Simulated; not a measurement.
Theory: DFT PBE, scalar-relativistic, plane waves, PAW. Cutoff 420 eV, Γ-centred meshes of about 0.25 Å⁻¹ or finer for metals and 0.3 Å⁻¹ for insulators (2π included), Gaussian smearing. These runs have no spin polarisation.

A search over trial structures of YbRh2 gave this relaxed cell.

Space group Fd-3m:1 (No. 227). a = 7.525 Å, b = 7.525 Å, c = 7.525 Å, α = 90.00°, β = 90.00°, γ = 90.00°
```csv
atom,site,symmetry,x,y,z
Yb,8b,-43m,0.0000,0.0000,0.5000
Rh,16c,.-3m,0.1250,0.1250,0.1250
```

**Question.** Is it a true minimum?

**Answer.** As far as tested, yes. The phonons on a 2×2×2 q mesh of the computed 6-atom cell show no imaginary mode. (Phonon run: 8×8×8 k mesh, Gaussian smearing of 0.10 eV.) The optical modes at Γ run from 79 to 261 cm⁻¹. The cell is of the cubic Laves (C15) type. Yb has 12 Rh at 3.12 Å and 4 Yb at 3.26 Å; around Rh lie 6 Rh at 2.66 Å and 6 Yb at 3.12 Å. It has the structure into which a cell as deposited in COD relaxes.

The cell is a metal run without spin; a magnetic state may lie lower. The 4f shell of Yb is treated without a Hubbard U. Phonons of metals hang on the k mesh and the smearing.

Wall-clock times, where recorded: PBE cell relaxation (3 runs, 6 atoms), 52 to 66 s each on one thread; PBE phonon run, 11 min on 3 threads. They ran on Intel Xeon at 2.7 GHz. Each time covers all that its run computed. The hosts were shared, and the program was a development build.
